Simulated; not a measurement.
## Te on a N site in GaN

Computed with DFT PBE, scalar-relativistic, plane waves, PAW. Settings: 420 eV cutoff, 2×2×2 k-mesh, Gaussian smearing of 0.01 eV, collinear spin in charge 0 alone.

Host crystal, relaxed:

```xyz
4
Lattice="3.2184 0.0000 0.0000 -1.6092 2.7872 0.0000 0.0000 0.0000 5.2432" Properties=species:S:1:pos:R:3 pbc="T T T"
Ga    1.6092    0.9291    2.6170
Ga    0.0000    1.8581    5.2386
N     1.6092    0.9291    4.5923
N     0.0000    1.8581    1.9707
```

Supercell of 72 atoms, rows in host cell vectors: -3 -3 0; 3 0 0; 0 0 2. Atoms relax at the host's cell from a start displaced at random by 0.06 Å near the defect, so other minima may exist. The cell is small, so energies carry finite-size errors of tenths of an eV. The host's Kohn–Sham gap is 1.71 eV. Atoms are taken from and returned to the elements' standard states. Charged cells are corrected for image charges with the computed static dielectric tensor (mean 10.9) and aligned with the host's potential at far atoms (alignment terms reach 0.36 eV). No band-filling term is added, and the Fermi level counts from the host's valence band top.

Spin-orbit coupling is left out, which matters for the bands and energies of heavy elements. Starting moments were lost in some runs.

Defect: Te on a N site set at (0.667, 0.333, 0.876) of the host cell. In charges +1, 0 some atom moved by up to 0.6 Å, so the relaxed defect can differ in kind from the start. Before relaxation its nearest neighbours are 3 Ga at 1.97 Å, 1 Ga at 1.98 Å.

```tsv
charge	E_f at the valence band top (eV)	over the neutral state (eV)	moment (μB)	largest move (Å)	atoms near the site
+1	3.58	-2.51	0.00	0.60	3 Ga at 2.42 Å, 1 Ga at 2.46 Å
0	6.08	0.00	0.24	0.59	3 Ga at 2.43 Å, 1 Ga at 2.47 Å
```

Among the charges computed the stable one is +1 at the valence band top and stays so across the gap. In charge 0 the extra carrier would gain by moving to a band edge of the host, so it isn't bound in the gap. In charge 0 the cell has partly filled bands: a level of the defect may be part filled, the carrier may sit in the host's bands, or levels may cross between the k points, so transitions that involve it are doubtful. Fractional moments come from partly filled bands of the small cell.

Cost: 3 runs of about 2.8 core-hours in all, on Intel Xeon Processor @ 2.50GHz (Skylake/Cascade Lake) (shared hosts).